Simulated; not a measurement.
Before relaxation, CF2 put at a hollow Zr-Si-Zr site (ZrSi, Cmcm (No. 63), (1 1 1) face):

```
CELL_PARAMETERS angstrom
5.27018 0.00000 0.00000
1.31468 5.10367 0.00000
0.00000 0.00000 25.75993
ATOMIC_POSITIONS crystal
Si 0.97965 0.63146 0.32997
Zr 0.10516 0.10015 0.33661
Zr 0.49494 0.50292 0.35725
Si 0.62045 0.97161 0.36390
Si 0.84635 0.16582 0.42880
Zr 0.97186 0.63451 0.43544
Zr 0.36048 0.04112 0.45701
Si 0.49191 0.51037 0.46231
Si 0.70863 0.69843 0.53640
Zr 0.83393 0.16697 0.53264
Zr 0.23276 0.56732 0.55146
Si 0.34605 0.04973 0.56564
C 0.47091 0.26134 0.62077
F 0.31676 0.16665 0.65161
F 0.62507 0.35603 0.65161
```

These are results of DFT PBE+D3(BJ), scalar-relativistic, plane waves, PAW, not measurements. Plane waves to 420 eV, a k mesh through Γ of 6×6×1 on the computed 15-atom cell and Gaussian smearing (0.10 eV); no spin polarisation. A dipole correction removes the field between periodic images along c.

Atoms 1, 2, 3, 4, 5, 6 (counted from 1) are held. The cell is fixed. Force threshold 0.03 eV/Å.

Q: Where does it end?

A: The energy falls by 1.514 eV in 10 steps, to:

```xyz
15
Lattice="5.2702 0.0000 0.0000 1.3147 5.1037 0.0000 0.0000 0.0000 25.7599" Properties=species:S:1:pos:R:3 pbc="T T T"
Si    5.9931    3.2228    8.5000
Zr    0.6859    0.5111    8.6712
Zr    3.2696    2.5667    9.2028
Si    4.5473    4.9588    9.3739
Si    4.6784    0.8463   11.0458
Zr    5.9561    3.2383   11.2170
Zr    1.9505    0.2105   11.7825
Si    3.2510    2.6005   11.9081
Si    4.6173    3.5434   13.7402
Zr    4.5515    0.8420   13.7478
Zr    1.9211    2.8040   14.2388
Si    1.7422    0.1349   14.5546
C     2.6414    1.3952   15.8789
F     2.1215    1.2279   17.1195
F     4.0522    1.0736   16.0756
```

The end is the local minimum or symmetric point that this start leads to. The slab is only 6.0 Å thick, so the energy isn't converged with thickness.

Cost: 1 run of about 23 core-minutes, on Arm Neoverse V2 (shared hosts).